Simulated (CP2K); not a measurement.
# Te2Pd (Merenskyite) (P-3m1) in CP2K: reference runs

Reference runs on Te2Pd (Merenskyite): the cell as given.

Everything below comes from runs of CP2K 2026.2. Logs are shortened: lines on timing, memory, paths and dates and some standing lists are left out, and cuts for length are marked.

## Step 1: Starting point

Symmetry: P-3m1, No. 164, trigonal system. Conventional cell: a = 4.037 Å, b = 4.037 Å, c = 5.126 Å, α = 90.00°, β = 90.00°, γ = 120.00°. Te (site symmetry 3m) has 3 Pd at 2.66 Å as nearest neighbours. Around Pd (site symmetry -3m) lie 6 Te at 2.66 Å.

## Step 2: Single point, PBEsol

The input, te2pd_scf.inp:

```
&GLOBAL
  PROJECT te2pd_scf
  RUN_TYPE ENERGY_FORCE
  PRINT_LEVEL LOW
&END GLOBAL
&FORCE_EVAL
  METHOD QS
  STRESS_TENSOR ANALYTICAL
  &DFT
    BASIS_SET_FILE_NAME BASIS_MOLOPT_UZH
    POTENTIAL_FILE_NAME POTENTIAL_UZH
    &MGRID
      CUTOFF 500
      REL_CUTOFF 60
      NGRIDS 5
    &END MGRID
    &QS
      METHOD GPW
      EPS_DEFAULT 1.0E-10
    &END QS
    &KPOINTS
      SCHEME MONKHORST-PACK 8 8 5
      GAMMA_CENTERED T
      SYMMETRY T
      SYMMETRY_BACKEND SPGLIB
    &END KPOINTS
    &SCF
      SCF_GUESS ATOMIC
      EPS_SCF 1.0E-6
      MAX_SCF 100
      ADDED_MOS 15
      CHOLESKY OFF
      EPS_EIGVAL 1.0E-7
      &DIAGONALIZATION ON
        ALGORITHM STANDARD
      &END DIAGONALIZATION
      &MIXING ON
        METHOD BROYDEN_MIXING
        ALPHA 0.4
        BETA 1.5
        NBUFFER 8
      &END MIXING
      &SMEAR ON
        METHOD FERMI_DIRAC
        ELECTRONIC_TEMPERATURE [K] 580.226
      &END SMEAR
    &END SCF
    &XC
      &XC_FUNCTIONAL
        &GGA_X_PBE_SOL
        &END GGA_X_PBE_SOL
        &GGA_C_PBE_SOL
        &END GGA_C_PBE_SOL
      &END XC_FUNCTIONAL
    &END XC
    &PRINT
      &KPOINTS ON
      &END KPOINTS
      &MULLIKEN ON
      &END MULLIKEN
      &MO ON
        ENERGIES T
        OCCUPATION_NUMBERS T
        &EACH
          QS_SCF 0
        &END EACH
        ADD_LAST NUMERIC
      &END MO
      &LOWDIN ON
      &END LOWDIN
      &HIRSHFELD ON
        SHAPE_FUNCTION DENSITY
      &END HIRSHFELD
    &END PRINT
  &END DFT
  &SUBSYS
    &CELL
      A 4.0365000000 0.0000000000 0.0000000000
      B -2.0182500000 3.4957115424 0.0000000000
      C 0.0000000000 0.0000000000 5.1262000000
      PERIODIC XYZ
    &END CELL
    &COORD
      SCALED
      Te  0.6666666667 0.3333333333 0.7500000000
      Te  0.3333333333 0.6666666667 0.2500000000
      Pd  0.0000000000 0.0000000000 0.0000000000
    &END COORD
    &KIND Te
      BASIS_SET TZVP-MOLOPT-PBE-GTH-q6
      POTENTIAL GTH-PBE-q6
    &END KIND
    &KIND Pd
      BASIS_SET TZVP-MOLOPT-PBE-GTH-q18
      POTENTIAL GTH-PBE-q18
    &END KIND
    &PRINT
      &ATOMIC_COORDINATES ON
      &END ATOMIC_COORDINATES
      &CELL ON
      &END CELL
    &END PRINT
  &END SUBSYS
  &PRINT
    &FORCES ON
    &END FORCES
    &STRESS_TENSOR ON
    &END STRESS_TENSOR
  &END PRINT
&END FORCE_EVAL
```

Potentials or basis: POTENTIAL_UZH Te GTH-PBE-q6, Pd GTH-PBE-q18; TZVP-MOLOPT-PBE-GTH basis.

The run is started by

```
OMP_NUM_THREADS=1 cp2k.psmp -i te2pd_scf.inp -o te2pd_scf.out
```

te2pd_scf.out:

```text

 CP2K| version string:                                       CP2K version 2026.2
 CP2K| Input file name                                             te2pd_scf.inp

 GLOBAL| Force Environment number                                              1
 GLOBAL| Basis set file name                                    BASIS_MOLOPT_UZH
 GLOBAL| Potential file name                                       POTENTIAL_UZH
 GLOBAL| MM Potential file name                                     MM_POTENTIAL
 GLOBAL| Coordinate file name                                      __STD_INPUT__
 GLOBAL| Method name                                                        CP2K
 GLOBAL| Project name                                                  te2pd_scf
 GLOBAL| Run type                                                   ENERGY_FORCE
 GLOBAL| FFT library                                                       FFTW3
[... 6 lines left out ...]
 GLOBAL| Total number of message passing processes                             1
 GLOBAL| Number of threads for this process                                    1
 GLOBAL| CPU model name            Intel(R) Xeon(R) Platinum 8375C CPU @ 2.90GHz

 CELL| Volume [angstrom^3]:                                            72.332936
 CELL| Vector a [angstrom]:       4.037     0.000     0.000   |a| =     4.036500
 CELL| Vector b [angstrom]:      -2.018     3.496     0.000   |b| =     4.036500
 CELL| Vector c [angstrom]:       0.000     0.000     5.126   |c| =     5.126200
 CELL| Angle (b,c), alpha [degree]:                                    90.000000
 CELL| Angle (a,c), beta  [degree]:                                    90.000000
 CELL| Angle (a,b), gamma [degree]:                                   120.000000
 CELL| Numerically orthorhombic:                                              NO
 CELL| Periodicity                                                           XYZ

 CELL_REF| Volume [angstrom^3]:                                        72.332936
 CELL_REF| Vector a [angstrom     4.037     0.000     0.000   |a| =     4.036500
 CELL_REF| Vector b [angstrom    -2.018     3.496     0.000   |b| =     4.036500
 CELL_REF| Vector c [angstrom     0.000     0.000     5.126   |c| =     5.126200
 CELL_REF| Angle (b,c), alpha [degree]:                                90.000000
 CELL_REF| Angle (a,c), beta  [degree]:                                90.000000
 CELL_REF| Angle (a,b), gamma [degree]:                               120.000000
 CELL_REF| Numerically orthorhombic:                                          NO
 CELL_REF| Periodicity                                                       XYZ
[... 9 lines left out ...]
 TOTAL NUMBERS AND MAXIMUM NUMBERS

  Total number of            - Atomic kinds:                                   2
                             - Atoms:                                          3
                             - Shell sets:                                     3
                             - Shells:                                        25
                             - Primitive Cartesian functions:                 15
                             - Cartesian basis functions:                     77
                             - Spherical basis functions:                     69

  Maximum angular momentum of- Orbital basis functions:                        3
                             - Local part of the GTH pseudopotential:          2
                             - Non-local part of the GTH pseudopotential:      4

 MODULE QUICKSTEP: ATOMIC COORDINATES IN ANGSTROM

   Atom Kind Element         X             Y             Z       Z(eff)     Mass
      1    1 Te   52      2.018250      1.165237      3.844650   6.0000 127.6000
      2    1 Te   52     -0.000000      2.330474      1.281550   6.0000 127.6000
      3    2 Pd   46      0.000000      0.000000      0.000000  18.0000 106.4200

 SCF PARAMETERS         Density guess:                                    ATOMIC
                        --------------------------------------------------------
                        max_scf:                                             100
[... 7 lines left out ...]
                        --------------------------------------------------------
                        level_shift [a.u.]:                             0.000000
                        added MOs                                        15    0
                        --------------------------------------------------------
                        Mixing method:                            BROYDEN_MIXING
                                                charge density mixing in g-space
                        --------------------------------------------------------
                        Smear method:                                FERMI_DIRAC
                        Electronic temperature [K]:                        580.2
                        Electronic temperature [a.u.]:                  1.84E-03
                        Accuracy threshold:                             1.00E-10
                        --------------------------------------------------------
                        No outer SCF
[... 52 lines left out ...]
 BRILLOUIN|    39           0.01875        0.00000        0.50000       -0.20000
 BRILLOUIN|    40           0.00937        0.00000        0.50000        0.00000
 *******************************************************************************

 Extrapolation method: initial_guess

 Number of electrons:                                                         30
 Number of occupied orbitals:                                                 15
 Number of molecular orbitals:                                                30

 Number of orbital functions:                                                 69
 Number of independent orbital functions:                                     69

 SCF WAVEFUNCTION OPTIMIZATION

  Step     Update method      Time    Convergence         Total energy    Change
  ------------------------------------------------------------------------------
     1 NoMix/Diag. 0.40E+00    3.0     0.72412799      -143.2844619120 -1.43E+02
     2 Broy./Diag. 0.40E+00    3.0     0.43078169      -148.1018137579 -4.82E+00
     3 Broy./Diag. 0.40E+00    3.1     0.03061119      -143.2743423750  4.83E+00
     4 Broy./Diag. 0.40E+00    3.3     0.02409961      -143.0141387228  2.60E-01
     5 Broy./Diag. 0.40E+00    3.3     0.00711605      -142.8632849768  1.51E-01
     6 Broy./Diag. 0.40E+00    3.1     0.00259906      -142.8956257181 -3.23E-02
     7 Broy./Diag. 0.40E+00    4.0     0.00165454      -142.8580998323  3.75E-02
     8 Broy./Diag. 0.40E+00    3.2     0.00071413      -142.8305768005  2.75E-02
     9 Broy./Diag. 0.40E+00    3.5     0.00016551      -142.8408386930 -1.03E-02
    10 Broy./Diag. 0.40E+00    4.6     0.00038196      -142.8439333136 -3.09E-03
    11 Broy./Diag. 0.40E+00    3.3     0.00006202      -142.8406496258  3.28E-03
    12 Broy./Diag. 0.40E+00    4.2     0.00001342      -142.8413743788 -7.25E-04
    13 Broy./Diag. 0.40E+00    3.3     0.00000889      -142.8414118303 -3.75E-05
    14 Broy./Diag. 0.40E+00    3.3     0.00000146      -142.8414029249  8.91E-06
    15 Broy./Diag. 0.40E+00    3.2     0.00000076      -142.8413979056  5.02E-06

  *** SCF run converged in    15 steps ***

  Electronic density on regular grids:        -29.9999999996        0.0000000004
  Core density on regular grids:               29.9999999960       -0.0000000040
  Total charge density on r-space grids:       -0.0000000035
  Total charge density g-space grids:          -0.0000000035

  Overlap energy of the core charge distribution:               0.00000000016363
  Self energy of the core charge distribution:               -256.48096960248409
  Core Hamiltonian energy:                                     60.14966072213926
  Hartree energy:                                              69.60594608835984
  Exchange-correlation energy:                                -16.11548806375356
  Electronic entropic energy:                                  -0.00054704986732
  Fermi energy:                                                 0.30412979593419

  Total energy:                                              -142.84139790556642
  Total energy (extrapolated to T->0):                       -142.84112438063278

 MO| EIGENVALUES AND OCCUPATION NUMBERS FOR K POINT 1
 MO|
 MO|  Index      Eigenvalue [a.u.]        Eigenvalue [eV]             Occupation
 MO|      1              -2.826004             -76.899468               2.000000
 MO|      2              -1.574520             -42.844871               2.000000
 MO|      3              -1.574469             -42.843489               2.000000
 MO|      4              -1.568516             -42.681492               2.000000
 MO|      5              -0.122745              -3.340050               2.000000
 MO|      6              -0.118509              -3.224790               2.000000
[... 493 lines left out ...]
 MO|     29               0.935890              25.466867               0.000000
 MO|     30               0.978259              26.619774               0.000000
 MO| Sum:                                                              30.000566
 MO| E(Fermi):            0.304130 a.u.          8.275793 eV

 [... the levels of further k-points ...]

 !-----------------------------------------------------------------------------!
                     Mulliken Population Analysis

 #  Atom  Element  Kind  Atomic population                           Net charge
       1     Te       1          5.625711                              0.374289
       2     Te       1          5.625712                              0.374288
       3     Pd       2         18.748577                             -0.748577
 # Total charge                             30.000000                 -0.000000

 !-----------------------------------------------------------------------------!

 !-----------------------------------------------------------------------------!
                           Hirshfeld Charges

  #Atom  Element  Kind  Ref Charge     Population                    Net charge
      1       Te     1       6.000          6.106                        -0.106
      2       Te     1       6.000          6.106                        -0.106
      3       Pd     2      18.000         17.787                         0.213

  Total Charge                                                            0.000
 !-----------------------------------------------------------------------------!

 LOWDIN POPULATION ANALYSIS

 #  Atom  Element  Kind  Atomic population                           Net charge
       1     Te       1          4.219309                              1.780691
       2     Te       1          4.219309                              1.780691
       3     Pd       2         21.561382                             -3.561382
 # Total charge                             30.000000                 -0.000000

 ENERGY| Total FORCE_EVAL ( QS ) energy [hartree]           -142.841399044374299

 FORCES| Atomic forces [hartree/bohr]
 FORCES|   Atom     x               y               z               |f|
 FORCES|      1 -1.76349798E-10 -3.14474674E-08 -2.17043694E-02   2.17043694E-02
 FORCES|      2 -1.60227593E-10  3.09022715E-08  2.17043602E-02   2.17043602E-02
 FORCES|      3  6.41055593E-10 -1.72508915E-10  7.77104144E-09   7.79934591E-09
 FORCES| Sum     3.04478202E-10 -7.17704776E-10 -1.46848165E-09
 FORCES| Total atomic force                                       1.66260202E-09

 STRESS| Analytical stress tensor [bar]
 STRESS|                        x                   y                   z
 STRESS|      x        6.64706331711E+04   1.73940981472E-02  -1.63424152131E-03
 STRESS|      y        1.73940981472E-02   6.64707642900E+04  -3.52479278989E-02
 STRESS|      z       -1.63424152131E-03  -3.52479278989E-02   5.46821289095E+04
 STRESS| 1/3 Trace                                             6.25411754569E+04
 STRESS| Determinant                                           2.41604991497E+14

 STRESS| Eigenvectors and eigenvalues of the analytical stress tensor [bar]
 STRESS|                        1                   2                   3
 STRESS| Eigenvalues   5.46821289094E+04   6.64706309029E+04   6.64707665583E+04
 STRESS|      x           0.000000138626      0.991604432945      0.129308346845
 STRESS|      y           0.000002989992     -0.129308346845      0.991604432941
 STRESS|      z           0.999999999996      0.000000249169     -0.000002982815
```

It took 63 s on 1 thread of Intel Xeon Platinum 8375C at 2.90GHz (Ice Lake), shared host; peak memory 0.42 GiB.

What came out:

- Free energy: -3886.9121 eV
- Pressure: 6.3 GPa
- Largest force: 1.116 eV/Å
- Band gap on the k mesh: none (metal or under the smearing width)
- Mulliken charges: Te +0.37; Pd -0.75 e
- Hirshfeld charges: Te -0.11; Pd +0.21 e

Forces on the atoms (eV/Å):
```
Te   0.000  0.000 -1.116
Te   0.000  0.000  1.116
Pd   0.000  0.000  0.000
```

Caveat: Mulliken charges move with the basis; the potentials were made for another functional, which shifts forces and pressure; the cell's inner coordinates are idealised or old, which leaves forces on the atoms; the basis of atomic orbitals isn't converged, which shifts pressures, moduli and gaps. Spin-orbit coupling is left out, which matters for the levels of Te.
